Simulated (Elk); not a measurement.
# Hf (P6_3/mmc) in Elk: further runs, part 2 of 2

Elk 11.2.3 (patched build). The steps go on from the part before.

## (10) Equation of state, LDA, 21.93 Å³/atom (volume scaled by 0.98)

elk.in reads:

```
tasks
  0

xctype
  3

rgkmax
  10.0

gmaxvr
  20.0

lmaxapw
  10

lmaxo
  10

nrmtscf
  1.5

nxlo
  2

lorbcnd
  .true.

nempty
  8

epspot
  1e-06

epsengy
  1e-05

maxscl
  120

stype
  3

swidth
  0.001837466

tforce
  .true.

sppath
  './'

avec
  6.00034341177 0.00000000000 0.00000000000
  -3.00017170598 5.19644982615 0.00000000000
  0.00000000000 0.00000000000 9.49370817033

atoms
  1
  'Hf.in'
  2
  0.6666666667 0.3333333333 0.7500000000   0.000 0.000 0.000
  0.3333333333 0.6666666667 0.2500000000   0.000 0.000 0.000

ngridk
  10 10 5
```

Hf.in reads:

```
 'Hf'                                       : spsymb
 'hafnium'                                  : spname
  -72.0000                                  : spzn
   325367.3659                              : spmass
  0.235702E-06    2.7800    52.7922    700    : rminsp, rmt, rmaxsp, nrmt
  21                                        : nstsp
   1   0   1   2.00000  T                   : nsp, lsp, ksp, occsp, spcore
   2   0   1   2.00000  T
   2   1   1   2.00000  T
   2   1   2   4.00000  T
   3   0   1   2.00000  T
   3   1   1   2.00000  T
   3   1   2   4.00000  T
   3   2   2   4.00000  T
   3   2   3   6.00000  T
   4   0   1   2.00000  T
   4   1   1   2.00000  T
   4   1   2   4.00000  T
   4   2   2   4.00000  T
   4   2   3   6.00000  T
   4   3   3   6.00000  F
   4   3   4   8.00000  F
   5   0   1   2.00000  F
   5   1   1   2.00000  F
   5   1   2   4.00000  F
   5   2   2   2.00000  F
   6   0   1   2.00000  F
   1                                        : apword
    0.1500   0  F                           : apwe0, apwdm, apwve
   0                                        : nlx
   7                                        : nlorb
   0   2                                    : lorbl, lorbord
    0.1500   0  F                           : lorbe0, lorbdm, lorbve
    0.1500   1  F
   1   2                                    : lorbl, lorbord
    0.1500   0  F                           : lorbe0, lorbdm, lorbve
    0.1500   1  F
   2   2                                    : lorbl, lorbord
    0.1500   0  F                           : lorbe0, lorbdm, lorbve
    0.1500   1  F
   3   2                                    : lorbl, lorbord
    0.1500   0  F                           : lorbe0, lorbdm, lorbve
    0.1500   1  F
   3   2                                    : lorbl, lorbord
    0.1500   0  F                           : lorbe0, lorbdm, lorbve
   -0.5852   0  T
   0   2                                    : lorbl, lorbord
    0.1500   0  F                           : lorbe0, lorbdm, lorbve
   -2.4529   0  T
   1   2                                    : lorbl, lorbord
    0.1500   0  F                           : lorbe0, lorbdm, lorbve
   -1.2221   0  T
```

Command:

```bash
> OMP_NUM_THREADS=2 elk
```

It took 73 s on 2 threads of Arm Neoverse V2, shared host; peak memory 0.23 GiB.

Results (log left out):

* Free energy: -821175.3231 eV
* Band gap on the k mesh: none (metal or under the smearing width)
* Density of states at the Fermi level: 1.11 states/eV per cell

## (11) Equation of state, LDA, 22.38 Å³/atom

elk.in, as its differences from that of step 10:

```diff
@@ -52,5 +52,5 @@
 avec
-  6.00034341177 0.00000000000 0.00000000000
-  -3.00017170598 5.19644982615 0.00000000000
-  0.00000000000 0.00000000000 9.49370817033
+  6.04088750259 0.00000000000 0.00000000000
+  -3.02044375130 5.23156203869 0.00000000000
+  0.00000000000 0.00000000000 9.55785679313
```

Hf.in is that of step 10.

Command:

```bash
> OMP_NUM_THREADS=2 elk
```

Wall time 73 s (2 threads of Arm Neoverse V2, shared host); peak memory 0.24 GiB.

The run converged. Its results:

- Free energy: -821175.2848 eV
- Band gap on the k mesh: none (metal or under the smearing width)
- Density of states at the Fermi level: 1.22 states/eV per cell

## (12) Equation of state, LDA, 22.83 Å³/atom (volume scaled by 1.02)

elk.in, as its differences from that of step 11:

```diff
@@ -52,5 +52,5 @@
 avec
-  6.04088750259 0.00000000000 0.00000000000
-  -3.02044375130 5.23156203869 0.00000000000
-  0.00000000000 0.00000000000 9.55785679313
+  6.08089454610 0.00000000000 0.00000000000
+  -3.04044727296 5.26620915467 0.00000000000
+  0.00000000000 0.00000000000 9.62115570267
```

Hf.in is that of step 11.

Potentials or basis: APW+lo converged.

Command:

```bash
> OMP_NUM_THREADS=2 elk
```

Run time: 75 s. Hardware: 2 threads of Arm Neoverse V2, shared host; peak memory 0.24 GiB.

Results (log left out):

```
Free energy                          : -821175.2361 eV
Band gap on the k mesh               : none (metal or under the smearing width)
Density of states at the Fermi level : 1.31 states/eV per cell
```

## (13) Equation of state, LDA, 23.28 Å³/atom (volume scaled by 1.04)

elk.in, as its differences from that of step 12:

```diff
@@ -52,5 +52,5 @@
 avec
-  6.08089454610 0.00000000000 0.00000000000
-  -3.04044727296 5.26620915467 0.00000000000
-  0.00000000000 0.00000000000 9.62115570267
+  6.12038198069 0.00000000000 0.00000000000
+  -3.06019099034 5.30040627621 0.00000000000
+  0.00000000000 0.00000000000 9.68363249025
```

Hf.in is that of step 12.

Command:

```bash
> OMP_NUM_THREADS=2 elk
```

It took 75 s on 2 threads of Arm Neoverse V2, shared host; peak memory 0.24 GiB.

The run converged. Its results:

```yaml
Free_energy: -821175.1780 eV
Band_gap_on_the_k_mesh: none (metal or under the smearing width)
Density_of_states_at_the_Fermi_level: 1.40 states/eV per cell
```

## (14) Equation of state, LDA, 23.72 Å³/atom (volume scaled by 1.06)

elk.in, as its differences from that of step 13:

```diff
@@ -52,5 +52,5 @@
 avec
-  6.12038198069 0.00000000000 0.00000000000
-  -3.06019099034 5.30040627621 0.00000000000
-  0.00000000000 0.00000000000 9.68363249025
+  6.15936635638 0.00000000000 0.00000000000
+  -3.07968317819 5.33416773595 0.00000000000
+  0.00000000000 0.00000000000 9.74531334106
```

Hf.in is that of step 13.

Command:

```bash
> OMP_NUM_THREADS=2 elk
```

Run time: 76 s. Hardware: 2 threads of Arm Neoverse V2, shared host; peak memory 0.24 GiB.

It converged, with:

```
Free energy                          : -821175.1114 eV
Band gap on the k mesh               : none (metal or under the smearing width)
Density of states at the Fermi level : 1.49 states/eV per cell
```

## (15) Equation of state, LDA

Potentials or basis: APW+lo converged.

This step only gathers the single runs of the series.

What came out:

| Property | Result |
| --- | --- |
| Equilibrium volume | 20.79 Å³/atom (rough: see the caveat) |
| Bulk modulus at fixed shape and positions | 120 GPa (rough) |

Energy against volume, from the lowest point:
| volume (Å³/atom) | energy (meV/atom) |
| --- | --- |
| 21.037 | 0.00 |
| 21.485 | 7.28 |
| 21.933 | 20.78 |
| 22.380 | 39.94 |
| 22.828 | 64.29 |
| 23.276 | 93.33 |
| 23.723 | 126.64 |

Caveat: the minimum lies near or beyond the end of the volumes run; the cell was scaled at fixed shape and fractional positions, which overstates the stiffness of a crystal with free parameters, most of all of layers and chains.
